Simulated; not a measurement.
# BaZn (Pm-3m): a series of runs

The runs below take BaZn through single point, relaxation of cell and atoms, with LDA, PBEsol.

All numbers are computed with an electronic-structure code; they aren't measurements. Logs are shortened: lines on timing, memory, paths and dates and some standing lists are left out, and cuts for length are marked.

## (1) Starting point

It takes space group Pm-3m (No. 221, cubic). The conventional cell has a = 4.079 Å, b = 4.079 Å, c = 4.079 Å, α = 90.00°, β = 90.00°, γ = 90.00°. Ba (site symmetry m-3m) has 8 Zn at 3.53 Å as nearest neighbours. Zn (site symmetry m-3m) is surrounded by 8 Ba at 3.53 Å.

The cell comes from a database or a generator and needn't be the stable form of this composition.

## (2) Single point, LDA

Contents of input.yaml:

```yaml
crystal:
  lattice:
    - [4.07851334, 0.0, 0.0]
    - [0.0, 4.07851334, 0.0]
    - [0.0, 0.0, 4.07851334]
  atoms:
    - { symbol: Ba, position: [0.0, 0.0, 0.0] }
    - { symbol: Zn, position: [0.5, 0.5, 0.5] }
hamiltonian:
  xc: lda
  pseudopotentials: { kind: paw }
kpoints:
  mp_grid: { grid: [7, 7, 7] }
scf:
  occupations: { method: methfessel_paxton, width: 0.2 }
output:
  forces: true
  stress: true
  eigenvalues: true
  write_density: true
  write_potential: true
  elf: true
  volumetric_format: npy
```

Potentials or basis: built-in PAW.

Launch:

```sh
dft run input.yaml --threads 2 --pin off --max-ram 5632MiB --backend cpu --events-out ev --progress --plain --runs-dir out
```

Standard output:

```text
Warning: RAYON_NUM_THREADS=2 ignored (pool sized by the plan → 2); use --threads N
Engine: dft, aarch64-unknown-linux-gnu
Pseudopotentials: kind: paw
Pseudopotential: Ba, paw, valence charge 10, recommended cutoff 420 eV (normal), Ba.paw
Pseudopotential: Zn, paw, valence charge 12, recommended cutoff 420 eV (normal), Zn.paw
Functional definition: SPW92
  exchange = slater_x
  correlation = pw_c
Crystal: 2 atoms, lattice volume = 67.843 Å³
Basis set: ecut = 420 eV, 1357 PW (Γ)
Bands: 15, of which v1, the nominal top of the filled ones, is band 11 counted from 1 (10 counted from 0)
Symmetry: 48 space group operations
Space group: Pm-3m (ITA 221), of the structure as read, at distance tolerance 4.1e-5 Å
k-points: 20 of 343
Non-local potential: Ba, projectors of the file, l = 0: 3, l = 1: 2, l = 2: 2, l = 3: 2
Non-local potential: Zn, projectors of the file, l = 0: 2, l = 1: 2, l = 2: 3, l = 3: 1
PAW form: soft (Blöchl's): semilocal exchange-correlation on the pseudo side does not see the compensation charge
PAW frozen core: Ba, regenerated for the run's functional, and the local potential with it (the file was generated under x = pbe(κ = 0.804, μ = 0.2195149727645171), c = pbe(β = 0.06672455060314922))
PAW frozen core: Zn, regenerated for the run's functional, and the local potential with it (the file was generated under x = pbe(κ = 0.804, μ = 0.2195149727645171), c = pbe(β = 0.06672455060314922))
PAW one-centre angular grid: Ba, 194 points (default); XC on 64 Gauss nodes
PAW one-centre angular grid: Zn, 590 points (default); XC on 64 Gauss nodes
Initial density: superposition of atomic densities (neutral atoms: chi_scale 0, normalization atom), corrected by the library's trained network
Initial wavefunctions: pseudopotential atomic-orbital guess
Functional: x = slater, c = lda
SCF iter   1: F=—  HF=-9026.046853 eV  |F-HF|=—  |Δ(HF+E_count)|=         —  Δρ=3.26e-3  dr2=4.65e-3  ethr=1.77e-3  ⟨swp⟩=6.9  Hψ=1894  notcnv=0
preconditioner: auto → Kerker (q_TF=auto, 2.261 Å⁻¹)  [metal: Δε(μ)=0.080 eV  Ē_g=10.095 eV  σ=0.200 eV  W_gap=0.32  n_scr=18 (ndim 8)  ℏωp=20.2 eV  f_vac=0.000  D(μ)=1.72/eV (n_scr^D=6)]
SCF iter   2: F=—  HF=-9026.046112 eV  |F-HF|=—  |Δ(HF+E_count)|=   7.41e-4  S|Δr|=    0.00e0  Δρ=2.59e-3  dr2=2.01e-3  ethr=2.12e-5  ⟨swp⟩=2.8  Hψ=665  notcnv=0
SCF iter   3: F=—  HF=-9026.046049 eV  |F-HF|=—  |Δ(HF+E_count)|=   6.36e-5  S|Δr|=    0.00e0  Δρ=1.02e-3  dr2=6.30e-4  ethr=9.15e-6  ⟨swp⟩=2.0  Hψ=400  notcnv=0
SCF iter   4: F=—  HF=-9026.045733 eV  |F-HF|=—  |Δ(HF+E_count)|=   3.16e-4  S|Δr|=    0.00e0  Δρ=3.22e-4  dr2=6.51e-5  ethr=2.87e-6  ⟨swp⟩=2.0  Hψ=424  notcnv=0
SCF iter   5: F=—  HF=-9026.045731 eV  |F-HF|=—  |Δ(HF+E_count)|=   2.35e-6  S|Δr|=    0.00e0  Δρ=1.76e-4  dr2=1.58e-5  ethr=2.96e-7  ⟨swp⟩=2.5  Hψ=441  notcnv=0
SCF iter   6: F=—  HF=-9026.045729 eV  |F-HF|=—  |Δ(HF+E_count)|=   1.87e-6  S|Δr|=    0.00e0  Δρ=1.63e-5  dr2=2.07e-7  ethr=7.20e-8  ⟨swp⟩=2.0  Hψ=416  notcnv=0
SCF iter   7: F=-9026.045729 eV  HF=-9026.045729 eV  |F-HF|=7.00e-8  |Δ(HF+E_count)|=   5.31e-8  S|Δr|=    0.00e0  Δρ=9.17e-6  dr2=6.28e-8  ethr=4.55e-10  ⟨swp⟩=9.2  Hψ=2309  notcnv=0
SCF 1 converged in 7 iterations: F = -9026.045729 eV  dr2 = 6.28e-8
SCF converged after 7 iterations
Stability not checked: this state was not tested for a lower state beside it, because cold or Methfessel-Paxton smearing, or corrected tetrahedra, fill the levels in a way that the test cannot read (fill_not_monotonic; see scf.lower_state_search)
Free energy (F): -9026.045729 eV
Harris-Foulkes:  -9026.045729 eV  (|F-HF|=7.00e-8)
Internal energy: -9026.044006 eV  (E = F + TS)
E sigma→0 (E₀):  -9026.045298 eV
Entropy (-TS):   -0.001723 eV (-0.861 meV/atom)
Fermi energy:    7.478797 eV
--- Per-component energies (eV) ---
  E_band       = -50.180087
  E_kinetic    = 298.603370
  E_local      = -2249.140258  (includes V_loc(G=0)·N_el)
  E_nonlocal   = 673.575175
  E_hartree    = 922.943329
  E_xc         = -301.181905
  E_vxc        = -187.651925  (∫ρ·V_xc dr)
  E_paw        = -6810.801957  (= ΣΔE_a)
  E_vpaw       = -431.464235  (= ΣTr[D̂ρ^β])
  E_aug_tail   = -0.000359  (compensation charges beyond the density's cutoff)
  E_ewald      = -1561.881059
  E_core_change = 1.839657  (= ΣΔE_core)
  E_smearing   = -0.001723  (= −TS)
  E_closure    = -0.000000  (closes the sum)
  Σ components = -9026.045729   (vs F -9026.045729, Δ=0.00e0)
--- Forces (eV/Å), atoms counted from 1 ---
  atom   1  Ba    -0.00000000     0.00000000     0.00000000
  atom   2  Zn     0.00000000     0.00000000     0.00000000
  max |Σ_I F_I| component: 4.47e-30 eV/Å
--- Stress (GPa, compression-positive) ---
       -2.533405       0.000000       0.000000
        0.000000      -2.533405      -0.000000
        0.000000      -0.000000      -2.533405
  P = ⅓ Tr σ = -2.5334 GPa (-25.334 kbar)
--- Band table (eV; the first three rows and the last of 20) ---
  k-point 0: bands = ["-20.7728", "-5.6797", "-5.6797", "-5.6797", "0.4724", "0.4724", "0.5350", "0.5350", "0.5350", "2.1734", "8.0490", "8.0490", "11.0872", "11.0872", "11.0872"]
  k-point 1: bands = ["-20.7645", "-5.8129", "-5.6689", "-5.6689", "0.4755", "0.4893", "0.5354", "0.5354", "0.5360", "2.4327", "8.0100", "8.1369", "10.4950", "10.4950", "10.5405"]
  k-point 2: bands = ["-20.7457", "-6.0922", "-5.6444", "-5.6444", "0.4825", "0.5260", "0.5367", "0.5367", "0.5384", "3.1150", "7.1454", "8.3621", "9.7004", "9.7004", "11.0272"]
  k-point 19: bands = ["-20.6508", "-6.0993", "-6.0944", "-6.0944", "0.5248", "0.5352", "0.5352", "0.5893", "0.5893", "4.9374", "6.4845", "6.4845", "7.2627", "12.2902", "12.3209"]
```

Wall time 1 s (2 threads of Arm Neoverse V2, shared host); peak memory 0.32 GiB.

What came out:

* Free energy: -9026.0457 eV
* Pressure: -2.5 GPa
* Band gap on the k mesh: none (metal or under the smearing width)

Levels at points of the mesh, in eV from the Fermi level:
```
           k point  band 9  band 10  band 11  band 12  band 13  band 14
(0.00, 0.00, 0.00)   -6.94    -5.31     0.57     0.57     3.61     3.61
```

Caveat: the PAW data sets come from PBE, with cores solved anew for the run's functional, which leaves a small shift of forces and pressure.

## (3) Relaxation of cell and atoms, PBEsol

input.yaml, as its differences from that of step 2:

```diff
@@ -9,3 +9,3 @@
 hamiltonian:
-  xc: lda
+  xc: pbesol
   pseudopotentials: { kind: paw }
@@ -23 +23,5 @@
   volumetric_format: npy
+relax:
+  f_tol: 0.01
+  max_steps: 40
+  cell: { stress_tol: 0.05 }
```

Potentials or basis: built-in PAW.

Launch:

```sh
dft run input.yaml --threads 2 --pin off --max-ram 5632MiB --backend cpu --events-out ev --progress --plain --runs-dir out
```

It took 4.3 s on 2 threads of Arm Neoverse V2, shared host; peak memory 0.34 GiB.

Results (log left out):

| Property | Result |
| --- | --- |
| Free energy | -9143.7749 eV |
| Relaxed volume | 31.89 Å³/atom |
| Relaxed cell | a = 3.996 Å, b = 3.996 Å, c = 3.996 Å, α = 90.00°, β = 90.00°, γ = 90.00° |
| Space group after relaxing (to 0.05 Å) | Pm-3m (No. 221) |
| Energy gained by relaxing | 9.0 meV/atom |
| Ionic steps | 5 |
| Pressure after relaxing | 0.0 GPa |
| Band gap on the k mesh | none (metal or under the smearing width) |

The path:
```tsv
step	energy change (eV)	largest force (eV/Å)	volume (Å³)
1	0.0000	0.0000	67.84
2	-0.0146	0.0000	65.56
3	-0.0184	0.0000	63.61
4	-0.0184	0.0000	63.79
5	-0.0180	0.0000	63.79
```

Final structure:
```cif
data_structure
_symmetry_space_group_name_H-M 'P 1'
_symmetry_Int_Tables_number 1
_cell_length_a 3.9956
_cell_length_b 3.9956
_cell_length_c 3.9956
_cell_angle_alpha 90.000
_cell_angle_beta 90.000
_cell_angle_gamma 90.000
_cell_volume 63.79
loop_
_atom_site_label
_atom_site_type_symbol
_atom_site_fract_x
_atom_site_fract_y
_atom_site_fract_z
_atom_site_occupancy
Ba1 Ba 0.00000 0.00000 0.00000 1
Zn1 Zn 0.50000 0.50000 0.50000 1
```

Levels at points of the mesh, in eV from the Fermi level:
```
           k point  band 8  band 9  band 10  band 11  band 12  band 13  band 14  band 15
(0.00, 0.00, 0.00)   -6.89   -6.89    -5.41     0.54     0.54     3.80     3.80     3.80
```

Caveat: the plane-wave basis is chosen anew once the cell has moved, so the energies of steps on either side of that aren't comparable; the PAW data sets come from PBE, with cores solved anew for the run's functional, which leaves a small shift of forces and pressure.
